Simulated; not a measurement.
# Ge (P4_32_12): a series of runs, part 2 of 2

### Step 3. Band structure, PBEsol

The input, input.yaml:

```yaml
crystal:
  lattice:
    - [5.93, 0.0, 0.0]
    - [0.0, 5.93, 0.0]
    - [0.0, 0.0, 6.98]
  atoms:
    - { symbol: Ge, position: [0.375, 0.1667, 0.75] }
    - { symbol: Ge, position: [0.3333, 0.875, 0.5] }
    - { symbol: Ge, position: [0.625, 0.8333, 0.25] }
    - { symbol: Ge, position: [0.6667, 0.125, 0.0] }
    - { symbol: Ge, position: [0.875, 0.3333, 0.5] }
    - { symbol: Ge, position: [0.8333, 0.625, 0.75] }
    - { symbol: Ge, position: [0.125, 0.6667, 0.0] }
    - { symbol: Ge, position: [0.1667, 0.375, 0.25] }
    - { symbol: Ge, position: [0.575, 0.425, 0.25] }
    - { symbol: Ge, position: [0.925, 0.925, 0.5] }
    - { symbol: Ge, position: [0.425, 0.575, 0.75] }
    - { symbol: Ge, position: [0.075, 0.075, 0.0] }
hamiltonian:
  xc: pbesol
  pseudopotentials: { kind: paw, source: dft }
kpoints:
  mp_grid: { grid: [5, 5, 4] }
  band_path:
    path:
      - [[0.0, 0.0, 0.0], [0.0, 0.5, 0.0], [0.5, 0.5, 0.0], [0.0, 0.0, 0.0], [0.0, 0.0, 0.5], [0.0, 0.5, 0.5], [0.5, 0.5, 0.5], [0.0, 0.0, 0.5]]
      - [[0.0, 0.5, 0.0], [0.0, 0.5, 0.5]]
      - [[0.5, 0.5, 0.0], [0.5, 0.5, 0.5]]
    npoints: 10
scf:
  occupations: { method: fermi_dirac, width: 0.05 }
  n_extra_bands: 30
output:
  forces: true
  stress: true
  eigenvalues: true
  fatbands: true
  write_density: true
  write_potential: true
  elf: true
  volumetric_format: npy
```

Potentials or basis: built-in PAW earlier set.

On the command line:

```sh
$ dft run input.yaml --threads 4 --pin off --max-ram 11264MiB --backend cpu --events-out ev --progress --plain --runs-dir out
```

The log of the run:

```text
Warning: RAYON_NUM_THREADS=4 ignored (pool sized by the plan → 4); use --threads N
scf.n_extra_bands = 30 over 84 filled bands (N_el = 168.0): the run solves 114 bands
Engine: dft, x86_64-unknown-linux-gnu
[... 74 lines left out ...]
  k-point 1: bands = ["-13.7144", "-13.7022", "-13.6790", "-13.6698", "-13.6687", "-13.6682", "-13.6609", "-13.6514", "-13.6385", "-13.6318", "-13.6315", "-13.6306", "-13.6156", "-13.6005", "-13.5810", "-13.5777", "-13.5768", "-13.5689", "-13.5659", "-13.5631", "-13.5600", "-13.5558", "-13.5511", "-13.5510", "-13.5391", "-13.5299", "-13.5230", "-13.5218", "-13.5098", "-13.5045", "-13.4956", "-13.4955", "-13.4834", "-13.4804", "-13.4726", "-13.4694", "-13.4636", "-13.4591", "-13.4540", "-13.4500", "-13.4485", "-13.4383", "-13.4283", "-13.4170", "-13.4099", "-13.4017", "-13.3939", "-13.3871", "-13.3827", "-13.3803", "-13.3783", "-13.3677", "-13.3661", "-13.3650", "-13.3620", "-13.3528", "-13.3345", "-13.3171", "-13.3126", "-13.3111", "-1.7339", "-0.4274", "1.3627", "1.5684", "1.7032", "2.0123", "2.5422", "3.8199", "4.2844", "5.1684", "5.2250", "5.2630", "6.1374", "6.3590", "7.6334", "7.8092", "8.1021", "8.2397", "8.2505", "8.5413", "9.3955", "9.7267", "9.7970", "9.8787", "12.4760", "12.6170", "12.7789", "13.0729", "13.1897", "13.2166", "13.5832", "13.7251", "14.7628", "15.5000", "16.1188", "16.2142", "16.6924", "16.8363", "17.0170", "17.0538", "17.3028", "17.7061", "17.7406", "17.9415", "18.2705", "18.5131", "18.8695", "19.0299", "19.1583", "19.2752", "19.9349", "19.9430", "20.3301", "20.4214"]
  k-point 2: bands = ["-13.7110", "-13.7110", "-13.6716", "-13.6716", "-13.6691", "-13.6691", "-13.6557", "-13.6557", "-13.6377", "-13.6377", "-13.6318", "-13.6318", "-13.5926", "-13.5926", "-13.5879", "-13.5879", "-13.5720", "-13.5720", "-13.5711", "-13.5711", "-13.5586", "-13.5586", "-13.5456", "-13.5456", "-13.5349", "-13.5349", "-13.5171", "-13.5171", "-13.5151", "-13.5151", "-13.4957", "-13.4957", "-13.4882", "-13.4882", "-13.4697", "-13.4697", "-13.4550", "-13.4550", "-13.4539", "-13.4539", "-13.4444", "-13.4444", "-13.4233", "-13.4233", "-13.3966", "-13.3966", "-13.3931", "-13.3931", "-13.3893", "-13.3893", "-13.3691", "-13.3691", "-13.3653", "-13.3653", "-13.3586", "-13.3586", "-13.3247", "-13.3247", "-13.3117", "-13.3117", "-1.2318", "-1.2318", "1.5052", "1.5052", "2.0862", "2.0862", "3.0548", "3.0548", "4.6281", "4.6281", "5.2216", "5.2216", "6.0581", "6.0581", "7.8912", "7.8912", "8.4585", "8.4585", "8.7811", "8.7811", "9.5290", "9.5290", "10.0310", "10.0310", "11.5214", "11.5214", "12.1472", "12.1472", "14.0464", "14.0464", "14.1527", "14.1527", "14.9469", "14.9469", "15.2710", "15.2710", "16.5696", "16.5696", "16.5976", "16.5976", "17.9785", "17.9785", "18.2456", "18.2456", "18.6828", "18.6828", "18.8788", "18.8788", "19.1300", "19.1300", "20.4133", "20.4133", "21.0023", "21.0023"]
  k-point 17: bands = ["-13.6955", "-13.6955", "-13.6917", "-13.6917", "-13.6594", "-13.6594", "-13.6577", "-13.6577", "-13.6244", "-13.6244", "-13.6188", "-13.6188", "-13.6120", "-13.6120", "-13.6010", "-13.6010", "-13.5742", "-13.5742", "-13.5642", "-13.5642", "-13.5506", "-13.5506", "-13.5419", "-13.5419", "-13.5222", "-13.5222", "-13.5172", "-13.5172", "-13.5014", "-13.5014", "-13.4949", "-13.4949", "-13.4806", "-13.4806", "-13.4712", "-13.4712", "-13.4495", "-13.4495", "-13.4414", "-13.4414", "-13.4357", "-13.4357", "-13.4293", "-13.4293", "-13.4140", "-13.4140", "-13.4051", "-13.4051", "-13.3855", "-13.3855", "-13.3849", "-13.3849", "-13.3655", "-13.3655", "-13.3621", "-13.3621", "-13.3359", "-13.3359", "-13.3231", "-13.3231", "-0.1287", "-0.1287", "0.3740", "0.3740", "1.3254", "1.3254", "1.7564", "1.7564", "5.6910", "5.6910", "6.1436", "6.1436", "7.8236", "7.8236", "8.2178", "8.2178", "8.6202", "8.6202", "9.0514", "9.0514", "9.4861", "9.4861", "9.8631", "9.8631", "11.9649", "11.9649", "12.3349", "12.3349", "13.0262", "13.0262", "13.4159", "13.4159", "13.9993", "13.9993", "14.6062", "14.6062", "15.5936", "15.5936", "16.1258", "16.1258", "17.0037", "17.0037", "17.4052", "17.4052", "18.1701", "18.1701", "18.5541", "18.5541", "19.6012", "19.6012", "20.2944", "20.2944", "20.9738", "20.9738"]
```

Run time: 3.5 min. Hardware: 4 threads of Intel Xeon Platinum 8259CL at 2.50GHz (Skylake/Cascade Lake), shared host; peak memory 4.7 GiB.

Results:

```
Free energy             : -51087.5188 eV
Pressure                : 0.6 GPa
Largest force           : 0.854 eV/Å
Band gap on the k mesh  : 0.67 eV, direct
Band gap along the path : 0.42 eV, direct
```

Forces on the atoms (eV/Å):
```
Ge  -0.331 -0.186  0.121
Ge   0.186 -0.331  0.121
Ge   0.331  0.186  0.121
Ge  -0.186  0.331  0.121
Ge  -0.331  0.186 -0.121
Ge   0.186  0.331 -0.121
Ge   0.331 -0.186 -0.121
Ge  -0.186 -0.331 -0.121
Ge   0.604 -0.604  0.000
Ge  -0.604 -0.604  0.000
Ge  -0.604  0.604  0.000
Ge   0.604  0.604  0.000
```

Stress tensor (GPa, compression positive):
```
 0.88  0.00  0.00
 0.00  0.88  0.00
 0.00  0.00 -0.11
```

Levels at the corners of the path, in eV from the valence-band top:
```
point  band 81  band 82  band 83  band 84  band 85  band 86  band 87  band 88
    Γ    -0.88    -0.88    -0.88    -0.09     1.44     1.44     1.49     2.39
    X    -0.57    -0.57    -0.14    -0.14     1.29     1.29     2.24     2.24
    M    -0.32    -0.32    -0.04    -0.04     1.15     1.15     1.45     1.45
    Γ    -0.88    -0.88    -0.88    -0.09     1.44     1.44     1.49     2.39
    Z    -1.14    -1.14    -0.64    -0.64     0.85     0.85     1.48     1.48
    R    -0.82    -0.82    -0.43    -0.43     0.74     0.74     1.41     1.41
    A    -1.07    -1.07    -1.07    -1.07     1.20     1.20     1.20     1.20
    Z    -1.14    -1.14    -0.64    -0.64     0.85     0.85     1.48     1.48
    X    -0.57    -0.57    -0.14    -0.14     1.29     1.29     2.24     2.24
    R    -0.82    -0.82    -0.43    -0.43     0.74     0.74     1.41     1.41
    M    -0.32    -0.32    -0.04    -0.04     1.15     1.15     1.45     1.45
    A    -1.07    -1.07    -1.07    -1.07     1.20     1.20     1.20     1.20
```

Caveat: the k mesh misses the band edges, so the gap on the mesh is wider than the one along the path; the PAW data sets come from PBE, with cores solved anew for the run's functional, which leaves a small shift of forces and pressure.

### Step 4. Against experiment

Step 2. Measured gap of Ge: 0.74 eV (optical; powder; “Properties of the exotic metastable ST12 germanium allotrope”, 2017, pmc:5216117). This calculation gives 0.42 eV (-0.32 eV). Spin-orbit coupling on Ge is left out. The value is that of PBEsol, without temperature or zero-point motion. Semilocal functionals fall short of measured gaps as a rule.

Step 3. Measured gap of Ge: 0.74 eV (optical; powder; “Properties of the exotic metastable ST12 germanium allotrope”, 2017, pmc:5216117). This calculation gives 0.42 eV (-0.32 eV). Spin-orbit coupling on Ge is left out. The value is that of PBEsol, without temperature or zero-point motion. Semilocal functionals fall short of measured gaps as a rule.
